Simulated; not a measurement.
## Stability checks on a candidate for GeBr₂

It was relaxed at this level from a Materials Project cell.

Computed with an electronic-structure code, DFT PBE, scalar-relativistic, plane waves, PAW. Plane waves to 420 eV, a 4×4×8 mesh through Γ for the 6-atom cell and 0.02 eV Gaussian smearing; no spin polarisation.

```cif
data_structure
_symmetry_space_group_name_H-M 'P 1'
_symmetry_Int_Tables_number 1
_cell_length_a 6.7366
_cell_length_b 6.7366
_cell_length_c 4.1541
_cell_angle_alpha 90.000
_cell_angle_beta 90.000
_cell_angle_gamma 90.000
_cell_volume 188.52
loop_
_atom_site_label
_atom_site_type_symbol
_atom_site_fract_x
_atom_site_fract_y
_atom_site_fract_z
_atom_site_occupancy
Ge1 Ge 0.00000 0.00000 0.00000 1
Ge2 Ge 0.50000 0.50000 0.50000 1
Br1 Br 0.29910 0.29910 0.00000 1
Br2 Br 0.70090 0.70090 0.00000 1
Br3 Br 0.20090 0.79910 0.50000 1
Br4 Br 0.79910 0.20090 0.50000 1
```

The zero of energy is the elements' standard structures at the same level; no fitted shifts are applied. The references include crystalline Br.

Question: These tests were run: energy against the elements; phonons on a 1×1×2 q mesh. What do they show?

Answer:

```
                       test                            result
energy against the elements                    −0.543 eV/atom
  phonons on a 1×1×2 q mesh  imaginary modes down to 49i cm⁻¹
```

It fails one test: phonons on a 1×1×2 q mesh. So it isn't even a local minimum.

The reference form of Br is held partly by dispersion forces, which this level lacks. The run for the phonons used a 4×4×8 k mesh.

Wall-clock times, where recorded: PBE single point (6 atoms), 25 s; PBE cell relaxation (6 atoms), 77 s; PBE phonon run, 9.1 min. They ran on one thread of Intel Xeon at 2.7 GHz. Launch command: `dft run input.yaml --threads 1 --pin off --max-ram 2560MiB --backend cpu --events-out ev --progress --plain --runs-dir out`. The times give a sense of scale, and aren't a controlled comparison. The hosts were shared with other jobs. The program was a development build.
